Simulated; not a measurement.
**YbS: levels along high-symmetry lines**

```
Yb S
1.0
     0.00000    2.83850    2.83850
     2.83850    0.00000    2.83850
     2.83850    2.83850    0.00000
Yb S
1 1
Direct
  0.50000 0.50000 0.50000
  0.00000 0.00000 0.00000
```

Atom numbers follow the list: Yb1, S2.

The geometry is COD entry 1538573, unchecked; take it as a test cell.

Semilocal functionals without a Hubbard term describe localised f shells poorly; where the shell is localised, the real material differs.

No spin–orbit coupling, which matters for the heavy atoms here.

All numbers below come from DFT, r2SCAN, all-electron LAPW, scalar-relativistic.

Sampling and basis: a Γ-centred 10×10×10 k mesh, Fermi–Dirac smearing of 0.08 eV, basis error target 0.25 meV/atom, no spin polarisation.

Points in fractions of the reciprocal vectors of this cell: Γ (0, 0, 0), X (0.5, 0, 0.5), U (0.625, 0.25, 0.625), K (0.375, 0.375, 0.75), L (0.5, 0.5, 0.5), W (0.5, 0.25, 0.75). The path joins them by straight lines in the order Γ–X–U–K–Γ–L–W–X; legs that retrace an earlier one aren't tabulated. Energies are in eV from the Fermi level.

**Question.** List the levels at X between -20 and 1.5 eV.

**Answer.** -14.43, -5.28, -3.98 (×2), -0.63, -0.49, -0.47, -0.46 (×2), -0.42, -0.31 (×2).

**Question.** List the levels at K between -20 and 1.5 eV.

**Answer.** -14.27, -5.18, -5.08, -4.28, -0.54, -0.49, -0.48, -0.46 (×2), -0.42, -0.38, 1.07.

**Question.** List the levels at U between -20 and 1.5 eV.

**Answer.** -14.27, -5.18, -5.08, -4.28, -0.54, -0.49, -0.48, -0.46 (×2), -0.42, -0.38, 1.07.

**Question.** What is the band gap?

**Answer.** none: bands cross the Fermi level, a metal.

Run time: the run behind this (2 atoms in its input) needed 30 s on one thread (processor not recorded). The program was a development build.
